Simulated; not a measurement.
## Pressure against volume: Ba$_{2}$HN

```
Ba H N
1.0
     2.01300    1.16221    6.83100
    -2.01300    1.16221    6.83100
     0.00000   -2.32441    6.83100
Ba H N
2 1 1
Direct
  0.24004 0.24004 0.24004
  0.75996 0.75996 0.75996
  0.00000 0.00000 0.00000
  0.50000 0.50000 0.50000
```

The cell is a measured one (Crystallography Open Database entry 4030485); the temperature and pressure of the measurement aren't taken into account, and nothing was relaxed.

Spin–orbit coupling is left out, though it moves levels of the heavy atoms by tenths of an eV or more.

Levels of theory: DFT, PBEsol, all-electron LAPW, scalar-relativistic; DFT, PBEsol, PAW with the program's default frozen-core files, scalar-relativistic.

For LAPW: a Γ-centred 9×9×9 k mesh, Fermi–Dirac smearing of 0.01 eV, basis error target 1 meV/atom, no spin polarisation. PAW takes a cutoff of 420 eV at this cell (files made with PBE, cores remade for this functional). The runs share mesh, smearing and spin set-up. Plane-wave (PAW) pressures include the program's estimate of the Pulay term.

The cell above is scaled evenly, with fractional coordinates and shape held.

```
V/V(cell)  V (Å³/atom)  P, LAPW (GPa)  P, PAW (GPa)  gap on the k mesh, LAPW (eV)  free energy over the lowest listed, PAW (meV/atom)
   0.9400       22.534           1.03          1.02                          0.96                                                 1.4
   0.9600       23.013          -0.04         -0.05                          1.01                                                 0.0
   0.9800       23.492          -1.01         -1.02                          1.05                                                 1.6
   0.9900       23.732          -1.45         -1.46                          1.07                                                 3.5
   1.0000       23.972          -1.87         -1.88                          1.08                                                 6.0
   1.0100       24.212          -2.27         -2.28                          1.10                                                 9.1
   1.0200       24.451          -2.65         -2.66                          1.12                                                12.8
   1.0400       24.931          -3.35         -3.36                          1.14                                                21.8
   1.0600       25.410          -3.98         -3.99                          1.17                                                32.8
```

Question: What do Birch–Murnaghan fits to the pressures give?

Answer: LAPW: V0 = 22.99 Å³/atom, B0 = 49 GPa, B0′ = 4.1; PAW: V0 = 22.99 Å³/atom, B0 = 49 GPa, B0′ = 4.1.

PAW's V0 lies -0.02 % from the all-electron value and its B0 0.0 %. With shape and internal coordinates held, B0 is an upper bound to the relaxed modulus.

Run times: 18 timed runs behind this (inputs of 4 atoms) took 11 s to 2 min of wall time each (median 65 s), on one thread of AMD EPYC 7R43 (Zen 3) or Arm Neoverse V1. Launch command: `dft run input.yaml --threads 1 --pin off --max-ram 4096MiB --backend cpu --events-out ev --progress --plain --runs-dir out`. The hosts were shared, and the program was a development build.
